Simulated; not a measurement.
Equilibrium volume of Lu by functional

```cif
data_structure
_symmetry_space_group_name_H-M 'P 1'
_symmetry_Int_Tables_number 1
_cell_length_a 3.5099
_cell_length_b 3.5099
_cell_length_c 5.5666
_cell_angle_alpha 90.000
_cell_angle_beta 90.000
_cell_angle_gamma 120.000
_cell_volume 59.39
loop_
_atom_site_label
_atom_site_type_symbol
_atom_site_fract_x
_atom_site_fract_y
_atom_site_fract_z
_atom_site_occupancy
Lu1 Lu 0.33333 0.66667 0.25000 1
Lu2 Lu 0.66667 0.33333 0.75000 1
```

The runs use the primitive cell with vectors (3.510, 0.000, 0.000), (-1.755, 3.040, 0.000), (0.000, 0.000, 5.567) Å, to which the k mesh refers.

The cell is COD entry 1538083, as deposited and not checked against the literature; nothing was relaxed.

No spin–orbit coupling, which matters for the heavy atoms here.

All-electron LAPW, scalar-relativistic.

The runs use a Γ-centred 13×13×8 k mesh, Fermi–Dirac smearing of 0.03 eV, basis error target 0.5 meV/atom, no spin polarisation.

With PBE, a Birch–Murnaghan fit over five volumes gives V0 = 29.10 Å³/atom, B0 = 46.0 GPa and B0′ = 3.19. At the listed cell (29.69 Å³/atom) the functionals give these pressures:

```tsv
functional	P (GPa)
PBE	-0.90
LDA	-5.87
PBEsol	-3.38
r²SCAN	-1.01
```

Q: Taking the stiffness at this cell, B = B0 + B0′P = 43.2 GPa, to hold for all functionals, estimate each one's zero-pressure volume for this shape.

A: Murnaghan's form from the cell, V0 = V (1 − B0′P/B)^(−1/B0′), gives PBEsol 27.69, r²SCAN 29.03 Å³/atom, against 29.10 for PBE; in length, PBEsol -1.6 %, r²SCAN -0.1 % from PBE. Each functional's own stiffness differs, by 20 to 30 % at times, and the shifts of volume are uncertain by as much. LDA lies too far from zero pressure for this estimate.

Q: A second r²SCAN run at V/V(cell) = 0.96 gives 0.91 GPa. Use both r²SCAN points to improve its estimate.

A: The mean modulus over that step is −ΔP/Δln V = 47 GPa. A Murnaghan curve with the same B0′ through both points has B0 = 47 GPa and V0 = 29.04 Å³/atom, which confirms the first estimate of 29.03.

Time and hardware: 9 timed runs behind this (inputs of 2 atoms) needed 40 to 53 s of wall time each (median 47 s), on one thread of Arm Neoverse V2 (where recorded). Launch command: `dft run input.yaml --threads 1 --pin off --max-ram 2048MiB --backend cpu --events-out ev --progress --plain --runs-dir out`. Some hosts were shared, so the times are rough. The program was a development build.
